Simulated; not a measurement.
Runs of the program on CuPd. Symmetry: R-3m, No. 166, trigonal system. The conventional cell has a = 2.709 Å, b = 2.709 Å, c = 12.657 Å, α = 90.00°, β = 90.00°, γ = 120.00°. Pd (site symmetry -3m) has 6 Cu at 2.63 Å and 6 Pd at 2.71 Å as nearest neighbours. Cu (site symmetry -3m) has 6 Pd at 2.63 Å and 6 Cu at 2.71 Å as nearest neighbours. The cell comes from a database or a generator and needn't be the stable form of this composition.

```tsv
task	level	spin	k mesh	cutoff (eV)	atoms under strain	points for each segment of the path	gap on the mesh (eV)	pressure (GPa)	V0 of scaled cells (Å³/atom)	B0 (GPa)
elastic constants	PBEsol	off	10 × 10 × 10	420	clamped	-	none	-3.8	-	-
equation of state	r2SCAN	off	11 × 11 × 11	500	-	-	-	-	13.36	(b)
band structure	PBEsol	SOC, no magnetisation	11 × 11 × 11	420	-	14	none	-4.0	-	-
equation of state	LDA	off	11 × 11 × 11	420	-	-	-	-	12.69	(a)
```

Alike in all rows: potentials or basis built-in PAW; cell as given; smearing fermi-dirac 0.05 eV.

Problem. Fill in the values left out.

Solution. (a) 208; (b) 173.

Caveats: the PAW data sets come from PBE, with cores solved anew for the run's functional, which leaves a small shift of forces and pressure (some runs); the cell was scaled at fixed shape and fractional positions, which overstates the stiffness of a crystal with free parameters, most of all of layers and chains (some runs); the cell is more than 3 GPa from zero pressure, which shifts response properties (some runs); elastic constants of metals need much finer meshes, so these are rough (some runs); the PAW data sets were made with another functional, which shifts forces and pressure a little (some runs).

A k mesh can miss the band edges, and rows without SOC leave out spin-orbit coupling on Pd.

A gap of «none» marks a metal or a gap under the smearing width.

Wall-clock times with 2 atoms in the input: PBEsol elastic-constant run, 26 s on 2 threads; PBEsol band structure with spin-orbit coupling, 26 s on 2 threads; r2SCAN equation of state, 38 s on 2 threads; LDA equation of state, 45 s on one thread. They ran on Intel Xeon Platinum 8375C (Ice Lake) or Intel Xeon at 2.3 GHz. The times give a sense of scale, and aren't a controlled comparison. The hosts were shared, and the program was a development build.
